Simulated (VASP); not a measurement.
Set up this calculation in VASP 6.6.1, as the native input.

* Task: band structure
* Functional: PBE
* Potentials or basis: VASP PAW PBE potentials, release 64 (Rb_sv, Cl)
* Cutoff: 520 eV
* k mesh: 7 × 7 × 7
* Occupations: fermi-dirac, width 0.05 eV
* Spin: no spin polarisation
* Further INCAR settings: ALGO = Fast; EDIFF = 1e-06; NBANDS = 15

The system is RbCl.

```
Rb Cl
1.0
     3.93597    0.00000    0.00000
     0.00000    3.93597    0.00000
     0.00000    0.00000    3.93597
Rb Cl
1 1
Direct
  0.00000 0.00000 0.00000
  0.50000 0.50000 0.50000
```

Measurements of this composition are mostly on another form, of space group No. 225.

The input as run:

POSCAR

```
RbCl
1.0
    3.9359705100      0.0000000000      0.0000000000
    0.0000000000      3.9359705100      0.0000000000
    0.0000000000      0.0000000000      3.9359705100
Rb Cl
1 1
Direct
    0.0000000000      0.0000000000      0.0000000000
    0.5000000000      0.5000000000      0.5000000000
```

INCAR.step1

```
SYSTEM = RbCl
  PREC = Accurate
  ENCUT = 520
  EDIFF = 1E-6
  ISMEAR = -1
  SIGMA = 0.05
  LREAL = .False.
  LASPH = .True.
  NELM = 60
  ALGO = Fast
  ISIF = 2
  LWAVE = .False.
  LCHARG = .True.
  GGA = PE
  NBANDS = 15
```

KPOINTS.step1

```
Automatic mesh
0
Gamma
  7 7 7
  0 0 0
```

INCAR.step2

```
SYSTEM = RbCl
  PREC = Accurate
  ENCUT = 520
  EDIFF = 1E-6
  ISMEAR = 0
  SIGMA = 0.05
  LREAL = .False.
  LASPH = .True.
  NELM = 60
  ALGO = Fast
  ISIF = 2
  LWAVE = .False.
  LCHARG = .False.
  GGA = PE
  NBANDS = 15
  ICHARG = 11
```

KPOINTS.step2

```
path GXMGRX,MR
20
line-mode
reciprocal
 0.0000000000  0.0000000000  0.0000000000  G
 0.0000000000  0.5000000000  0.0000000000  X

 0.0000000000  0.5000000000  0.0000000000  X
 0.5000000000  0.5000000000  0.0000000000  M

 0.5000000000  0.5000000000  0.0000000000  M
 0.0000000000  0.0000000000  0.0000000000  G

 0.0000000000  0.0000000000  0.0000000000  G
 0.5000000000  0.5000000000  0.5000000000  R

 0.5000000000  0.5000000000  0.5000000000  R
 0.0000000000  0.5000000000  0.0000000000  X

 0.5000000000  0.5000000000  0.0000000000  M
 0.5000000000  0.5000000000  0.5000000000  R
```

Potentials or basis: VASP PAW PBE potentials, release 64 (Rb_sv, Cl).

Launch:

```console
$ cat potpaw_PBE.64/Rb_sv/POTCAR potpaw_PBE.64/Cl/POTCAR > POTCAR
$ cp INCAR.step1 INCAR
$ cp KPOINTS.step1 KPOINTS
$ mpirun -np 1 vasp_std > vasp.out
$ cp INCAR.step2 INCAR
$ cp KPOINTS.step2 KPOINTS
$ mpirun -np 1 vasp_std > vasp.out
```

Results of the run:

| Property | Result |
| --- | --- |
| Band gap on the k mesh | 4.99 eV, indirect (least direct gap 5.06 eV) |
| Band gap along the path | 4.97 eV, indirect (least direct gap 5.06 eV) |

Caveat: the log is that of the step along the path at fixed density, whose energy, stress, charges and moments have no meaning.

Run time: 39 s on 1 thread of Intel(R) Xeon(R) 6975P-C (Granite Rapids), on a shared host, peak memory 0.23 GiB.
